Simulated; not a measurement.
Crystal: TiS2.

```xyz
3
Lattice="3.4120 0.0000 0.0000 -1.7060 2.9549 0.0000 0.0000 0.0000 5.6950" Properties=species:S:1:pos:R:3 pbc="T T T"
Ti    0.0000    0.0000    0.0000
S     1.7060    0.9850    4.2713
S     0.0000    1.9699    1.4238
```

Base run:

| Quantity | Value |
| --- | --- |
| Program | unnamed code |
| Functional | BLYP |
| Potentials or basis | built-in PAW |
| Cutoff | 420 eV (not typed: the program's choice for these potentials) |
| k mesh | 9 × 9 × 5 |
| Occupations | fermi-dirac, width 0.05 eV |
| Spin | no spin polarisation |

Its results: band gap on the k mesh none (metal or under the smearing width); pressure 5.1 GPa; largest force 0.012 eV/Å.

Question: After a change of settings the same cell gave: band gap on the k mesh none (metal or under the smearing width); pressure 2.4 GPa; largest force 0.086 eV/Å. Which change was it?
A. functional from BLYP to revPBE
B. functional from BLYP to r2SCAN; cutoff from 420 eV (not typed: the program's choice for these potentials) to 500 eV (not typed: the program's choice for these potentials)
C. functional from BLYP to r2SCAN0; cutoff from 420 eV (not typed: the program's choice for these potentials) to 500 eV (not typed: the program's choice for these potentials); k mesh from 9 × 9 × 5 to 5 × 5 × 3
D. functional from BLYP to r2SCANh; cutoff from 420 eV (not typed: the program's choice for these potentials) to 500 eV (not typed: the program's choice for these potentials); k mesh from 9 × 9 × 5 to 5 × 5 × 3

Answer: A.

Caveats: the PAW data sets come from PBE, with cores solved anew for the run's functional, which leaves a small shift of forces and pressure.

Runs at the PBE level aren't shown here.

Cost: 7 timed runs behind this (inputs of 3 atoms) took 0.99 s to 1.8 min of wall time each (median 1.3 s), on 2 threads of various AMD EPYC and Intel Xeon processors. Among them: revPBE band structure, 1 s; BLYP band structure, 1 s; r2SCAN band structure, 2.4 s; r2SCAN0 band structure, 1.7 min; r2SCANh band structure, 1.8 min. The times give a sense of scale, and aren't a controlled comparison. The hosts were shared, so the times are rough. The program was a development build.
